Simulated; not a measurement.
Input, command and steps of a relaxation.

```yaml
crystal:
  lattice:
    - [3.2441781352, 0.0, 0.0]
    - [-1.6220890676, 2.8095406795, 0.0]
    - [0.0, 0.0, 4.9308424535]
  atoms:
    - { symbol: Al, position: [0.0, 0.0, 1.0018805483] }
    - { symbol: Ga, position: [0.6666666667, 0.3333333333, 0.5000393188] }
    - { symbol: "N", position: [0.6666666667, 0.3333333333, 0.1103776445] }
    - { symbol: "N", position: [0.0, 0.0, 0.6241024984] }
basis:
  ecutwfc: 420
kpoints:
  mp_grid: { grid: [12, 12, 6] }
hamiltonian:
  xc: lda
scf:
  occupations: { method: gaussian, width: 0.02 }
output:
  forces: true
  stress: true
  eigenvalues: true
relax:
  adjacent_minimum: "off"
  f_tol: 0.008
  max_steps: 40
  cell: { stress_tol: 0.015, fix: [a, b, gamma] }
```

```bash
dft run input.yaml --threads 1 --pin off --max-ram 2560MiB --backend cpu --events-out ev --progress --plain --runs-dir out
```

Computed with an electronic-structure code, DFT LDA, scalar-relativistic, plane waves, PAW.

Of 8 frames 7 are shown, positions in Å and forces in eV/Å; the SCF threshold varies from step to step. Steps run on the plane waves of an earlier cell, with a Pulay correction in the pressure. The basis is chosen afresh for the last frame, the zero of the energies, and at times for earlier ones too; energy and pressure step there, also at an unchanged geometry.

```xyz
4
Lattice="3.2442 0.0000 0.0000 -1.6221 2.8095 0.0000 0.0000 0.0000 4.9308" Properties=species:S:1:pos:R:3:forces:R:3 pbc="T T T" step=1 free_energy_over_end_meV_per_atom=2.41 pressure_GPa=-9.80
Al    0.0000    0.0000    4.9401    0.0000    0.0000    0.3352
Ga    1.6221    0.9365    2.4656    0.0000    0.0000    0.3518
N     1.6221    0.9365    0.5443    0.0000    0.0000   -0.3043
N     0.0000    0.0000    3.0774    0.0000    0.0000   -0.3829
4
Lattice="3.2442 0.0000 0.0000 -1.6221 2.8095 0.0000 0.0000 0.0000 4.9394" Properties=species:S:1:pos:R:3:forces:R:3 pbc="T T T" step=2 free_energy_over_end_meV_per_atom=1.28 pressure_GPa=-10.24
Al    0.0000    0.0000    4.9505    0.0000    0.0000    0.2568
Ga    1.6221    0.9365    2.4738    0.0000    0.0000    0.2279
N     1.6221    0.9365    0.5430    0.0000    0.0000   -0.2226
N     0.0000    0.0000    3.0792    0.0000    0.0000   -0.2621
4
Lattice="3.2442 0.0000 0.0000 -1.6221 2.8095 0.0000 0.0000 0.0000 4.9426" Properties=species:S:1:pos:R:3:forces:R:3 pbc="T T T" step=3 free_energy_over_end_meV_per_atom=0.11 pressure_GPa=-10.66
Al    0.0000    0.0000    4.9634    0.0000    0.0000   -0.0003
Ga    1.6221    0.9365    2.4838    0.0000    0.0000    0.0323
N     1.6221    0.9365    0.5343    0.0000    0.0000   -0.0136
N     0.0000    0.0000    3.0721    0.0000    0.0000   -0.0185
4
Lattice="3.2442 0.0000 0.0000 -1.6221 2.8095 0.0000 0.0000 0.0000 4.9427" Properties=species:S:1:pos:R:3:forces:R:3 pbc="T T T" step=4 free_energy_over_end_meV_per_atom=0.11 pressure_GPa=-10.68
Al    0.0000    0.0000    4.9632    0.0000    0.0000    0.0091
Ga    1.6221    0.9365    2.4855    0.0000    0.0000   -0.0079
N     1.6221    0.9365    0.5338    0.0000    0.0000   -0.0010
N     0.0000    0.0000    3.0713    0.0000    0.0000   -0.0002
4
Lattice="3.2442 0.0000 0.0000 -1.6221 2.8095 0.0000 0.0000 0.0000 4.9429" Properties=species:S:1:pos:R:3:forces:R:3 pbc="T T T" step=5 free_energy_over_end_meV_per_atom=0.11 pressure_GPa=-10.69
Al    0.0000    0.0000    4.9638    0.0000    0.0000    0.0001
Ga    1.6221    0.9365    2.4853    0.0000    0.0000    0.0000
N     1.6221    0.9365    0.5338    0.0000    0.0000    0.0000
N     0.0000    0.0000    3.0715    0.0000    0.0000   -0.0001
4
Lattice="3.2442 0.0000 0.0000 -1.6221 2.8095 0.0000 0.0000 0.0000 4.9429" Properties=species:S:1:pos:R:3:forces:R:3 pbc="T T T" step=6 free_energy_over_end_meV_per_atom=0.00 pressure_GPa=-10.67
Al    0.0000    0.0000    4.9638    0.0000    0.0000    0.0002
Ga    1.6221    0.9365    2.4853    0.0000    0.0000    0.0001
N     1.6221    0.9365    0.5338    0.0000    0.0000   -0.0001
N     0.0000    0.0000    3.0715    0.0000    0.0000   -0.0002
4
Lattice="3.2442 0.0000 0.0000 -1.6221 2.8095 0.0000 0.0000 0.0000 4.9434" Properties=species:S:1:pos:R:3:forces:R:3 pbc="T T T" step=8 free_energy_over_end_meV_per_atom=0.00 pressure_GPa=-10.69
Al    0.0000    0.0000    4.9642    0.0000    0.0000    0.0006
Ga    1.6221    0.9365    2.4855    0.0000    0.0000   -0.0004
N     1.6221    0.9365    0.5338    0.0000    0.0000    0.0022
N     0.0000    0.0000    3.0720    0.0000    0.0000   -0.0024
```

Time: 2.3 min on 1 thread of Intel(R) Xeon(R) Processor @ 2.50GHz (Skylake/Cascade Lake), on a shared host, peak memory 0.42 GiB.